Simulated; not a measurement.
# ZrSiRu single point

The input, for the program (plane waves, PAW):

```yaml
crystal:
  lattice:
    - [3.367007, 5.831827, 0.0]
    - [-3.367007, 5.831827, 0.0]
    - [0.0, 0.0, 3.699285]
  atoms:
    - { symbol: Ru, position: [0.248, 0.752, 0.0] }
    - { symbol: Ru, position: [0.752, 0.0, 0.0] }
    - { symbol: Ru, position: [0.0, 0.248, 0.0] }
    - { symbol: Zr, position: [0.58, 0.42, 0.5] }
    - { symbol: Zr, position: [0.42, 0.0, 0.5] }
    - { symbol: Zr, position: [0.0, 0.58, 0.5] }
    - { symbol: Si, position: [0.0, 0.0, 0.5] }
    - { symbol: Si, position: [0.3333, 0.3334, 0.0] }
    - { symbol: Si, position: [0.6667, 0.6666, 0.0] }
  symmetry: { tolerance: 0.0003 }
kpoints:
  mp_grid: { grid: [6, 6, 9], shift: [0, 0, 0] }
  band_path:
    path:
      - [0.0, 0.0, 0.0]
      - [0.5, 0.5, 0.0]
      - [0.33333333, 0.66666667, 0.0]
      - [0.0, 0.0, 0.0]
      - [0.0, 0.0, 0.5]
      - [0.5, 0.5, 0.5]
      - [0.33333333, 0.66666667, 0.5]
      - [0.0, 0.0, 0.5]
      - [0.5, 0.5, 0.5]
      - [0.5, 0.5, 0.0]
      - [0.33333333, 0.66666667, 0.5]
    npoints: 6
magnetization:
  spin_polarized: false
scf:
  occupations: { method: fermi_dirac }
  lower_state_search: "off"
  max_iter: 200
hamiltonian:
  pseudopotentials: { kind: paw }
  xc: pbe
basis:
  ecutwfc: 420
  fft_grid_basis: typed
output:
  forces: true
  stress: true
  eigenvalues: true
  bader: true
  populations: true
  elf: true
  write_potential: true
  volumetric_format: npy
  dos:
    e_range: [-12, 8]
    de: 0.05
    projected: { site_lists: { Ru: [Ru], Si: [Si], Zr: [Zr] } }
checkpoint:
  read: saved_state
```

The run starts from an earlier solution of this cell. 

Output (shortened):

```
Warning: the atoms were moved onto the symmetric positions of the space group found under crystal.symmetry.tolerance 3.0e-4 (fractional; no operation is sought that the atoms, as they stand in a round, miss by more than twice it, and no atom is moved by as much as it), and the run uses the moved positions.
Pseudopotentials: kind: paw
Pseudopotential: Ru, paw, valence charge 16, recommended cutoff 420 eV (normal), Ru.paw
Pseudopotential: Zr, paw, valence charge 12, recommended cutoff 420 eV (normal), Zr.paw
Pseudopotential: Si, paw, valence charge 4, recommended cutoff 420 eV (normal), Si.paw
Functional definition: PBE
  exchange = pbe_x(kappa = kappa, mu = beta*pi^2/3)
  correlation = pbe_c(beta = beta)
Crystal: 9 atoms, lattice volume = 145.277 Å³
Basis set: ecut = 420 eV, 2833 PW (Γ), exchange–correlation on 96×96×50 points (8 copies of the dense FFT grid, shifted against one another)
Bands: 58, of which v1, the nominal top of the filled ones, is band 48 counted from 1 (47 counted from 0)
Symmetry: 12 space group operations
Space group: P-62m (ITA 189), of the structure as read, at distance tolerance 1.6e-3 Å
k-points: 35 of 324 (time reversal used)
Initial density: read from a saved state, or passed on in memory by an earlier SCF of this step, an earlier step, the calling program or the single point that the run made first
Functional: x = pbe(κ = 0.804, μ = 0.2195), c = pbe(β = 0.0667)
SCF iter   1: F=—  Δρ=9.63e-4  dr2=5.97e-4
SCF iter   2: F=—  Δρ=5.06e-4  dr2=2.24e-4
SCF iter   3: F=—  Δρ=5.89e-5  dr2=8.69e-6
SCF iter   4: F=—  Δρ=1.68e-5  dr2=4.71e-7
SCF iter   5: F=-32103.4917 eV  Δρ=3.41e-6  dr2=1.87e-8
SCF iter   6: F=-32103.4917 eV  Δρ=7.89e-7  dr2=1.20e-9
Free energy (F): -32103.4917 eV
Harris-Foulkes:  -32103.4917 eV  (|F-HF|=6.48e-10)
Internal energy: -32103.3635 eV  (E = F + TS)
E sigma→0 (E₀):  -32103.4276 eV
Entropy (-TS):   -0.1282 eV (-14.245 meV/atom)
Fermi energy:    16.3566 eV
--- Per-component energies (eV) ---
  E_band       = -572.0411
  E_kinetic    = 2674.5151
  E_local      = -7236.5503  (includes V_loc(G=0)·N_el)
  E_nonlocal   = 1343.4244
  E_hartree    = 2500.5692
  E_xc         = -1229.7500
  E_vxc        = -1440.7660  (∫ρ·V_xc dr)
  E_paw        = -20782.6844  (= ΣΔE_a)
  E_vpaw       = -913.8011  (= ΣTr[D̂ρ^β])
  E_aug_tail   = -0.0005  (compensation charges beyond the density's cutoff)
  E_ewald      = -9372.8869
  E_smearing   = -0.1282  (= −TS)
--- Forces (eV/Å), atoms counted from 1 ---
  atom   1  Ru    -0.4867     0.0000     0.0000
  atom   2  Ru     0.2434     0.4215     0.0000
  atom   3  Ru     0.2434    -0.4215     0.0000
  atom   4  Zr     0.3360     0.0000     0.0000
  atom   5  Zr    -0.1680    -0.2910     0.0000
  atom   6  Zr    -0.1680     0.2910     0.0000
  atom   7  Si     0.0000     0.0000     0.0000
  atom   8  Si     0.0000     0.0000     0.0000
  atom   9  Si     0.0000     0.0000     0.0000
--- Stress (GPa, compression-positive) ---
       -2.1308       0.0000       0.0000
        0.0000      -2.1308       0.0000
        0.0000       0.0000       0.1699
  P = ⅓ Tr σ = -1.3639 GPa (-13.639 kbar)
--- Löwdin populations: 9 sites ---
  site symbol       q [e]
     0     Ru     15.9477
     1     Ru     15.9477
     2     Ru     15.9477
     3     Zr     11.5846
     4     Zr     11.5846
     5     Zr     11.5846
     6     Si      4.1342
     7     Si      4.3128
     8     Si      4.3128
  spilling = 0.0067 (of n_electrons = 96.0000)
--- Bader charges: 9 sites ---
  site symbol  charge [e]  shift [e]
     0     Ru     -0.8887     0.0002
     1     Ru     -0.8887     0.0002
     2     Ru     -0.8888     0.0002
     3     Zr      1.5177     0.0001
     4     Zr      1.5177     0.0001
     5     Zr      1.5177     0.0001
     6     Si      0.0309     0.0029
     7     Si     -0.9588     0.0018
     8     Si     -0.9590     0.0018
```

Origin: a database entry at a rescaled volume.

Run time: the run behind this (9 atoms in its input) took 2.7 min of wall time on one thread (processor not recorded). The program was a development build.
